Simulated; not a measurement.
NiS2:

```xyz
3
Lattice="1.6567 0.9565 6.1458 -1.6567 0.9565 6.1458 0.0000 -1.9130 6.1458" Properties=species:S:1:pos:R:3 pbc="T T T"
Ni    0.0000    0.0000    0.0000
S     0.0000    0.0000    7.3259
S     0.0000    0.0000   11.1116
```

Measurements of this composition are mostly on another form, of space group No. 205.

Base run:

* Program: an electronic-structure code
* Functional: r2SCAN
* Potentials or basis: built-in PAW
* Cutoff: 500 eV (not typed: the program's choice for these potentials)
* k mesh: 9 × 9 × 9
* Occupations: fermi-dirac, width 0.05 eV
* Spin: collinear spin, ferromagnetic start
* Starting moments: [1.0, 0.0, 0.0] μB
* Hubbard terms: Ni d U = 6 eV

Its results: band gap on the k mesh none (metal or under the smearing width); pressure 5.7 GPa; net moment 0.00 μB per cell; largest force 0.736 eV/Å.

Problem. The run is repeated on the same cell with these changes: hubbard terms from Ni d U = 6 eV to Ni d U = 3 eV. What comes out?

Solution. Band gap on the k mesh 0.37 eV, indirect (least direct gap 0.80 eV); pressure 0.2 GPa; net moment 0.00 μB per cell; largest force 0.047 eV/Å.

Caveats: the magnetic or orbital state may not be the lowest; the PAW data sets come from PBE, with cores solved anew for the run's functional, which leaves a small shift of forces and pressure; the density of states is complete only up to the lowest level of the last band computed; the starting moments weren't kept; odd divisions of the mesh miss points on the zone boundary, where band edges often lie, so the gap on the mesh can be too wide (some runs).

A k mesh can miss the band edges.

Of two timed runs behind this (inputs of 3 atoms), the shorter took 16 s of wall time and the longer 1.9 min, on 2 threads of AMD EPYC 9R45 (Zen 5). Launch command: `dft run input.yaml --threads 2 --pin off --max-ram 5632MiB --backend cpu --events-out ev --progress --plain --runs-dir out`. The hosts were shared with other jobs. The program was a development build.
